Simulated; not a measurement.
# A run on NaInO2 that went wrong

Someone meant to compute NaInO2 with PBE, plane waves and PAW and wrote this input.

```yaml
crystal:
  lattice:
    - [1.6228770502, 0.9369685018, 5.4261265809]
    - [-1.6228770502, 0.9369685018, 5.4261265809]
    - [0.0, -1.8739370036, 5.4261265809]
  atoms:
    - { symbol: Na, position: [0.5, 0.5, 0.5] }
    - { symbol: In, position: [0.0, 0.0, 0.0] }
    - { symbol: O, position: [0.73844513, 0.73844513, 0.73844513] }
    - { symbol: O, position: [0.26155487, 0.26155487, 0.26155487] }
basis:
  ecutwfc: 420
kpoints:
  mp_grid: { grid: [12, 12, 12] }
hamiltonian:
  xc: pbe
  hubbard: { sites: [{ species: Fe, l: d, u_eff: 4.0 }] }
scf:
  occupations: { method: gaussian, width: 0.02 }
output:
  forces: true
  stress: true
  eigenvalues: true
```

Output, shortened:

```text
Error: inconsistent input (hamiltonian.hubbard.sites[].species, crystal.atoms): hamiltonian.hubbard: Fe is not a species of this cell
```

**Question.** What is the cause?
A. A key that the program doesn't know
B. Spin-orbit coupling without non-collinear spin
C. A relaxation cut at too few steps
D. Two atoms' positions swapped
E. A Hubbard U on a species that isn't in the cell

**Answer.** E. The entry names no atom of the cell. The cure is the entry removed.

Fix:

```diff
 hamiltonian:
-  hubbard: { sites: [{ species: Fe, l: d, u_eff: 4.0 }] }
```

The mended run converges, with a gap on the mesh of 2.12 eV, a pressure of 4.94 GPa.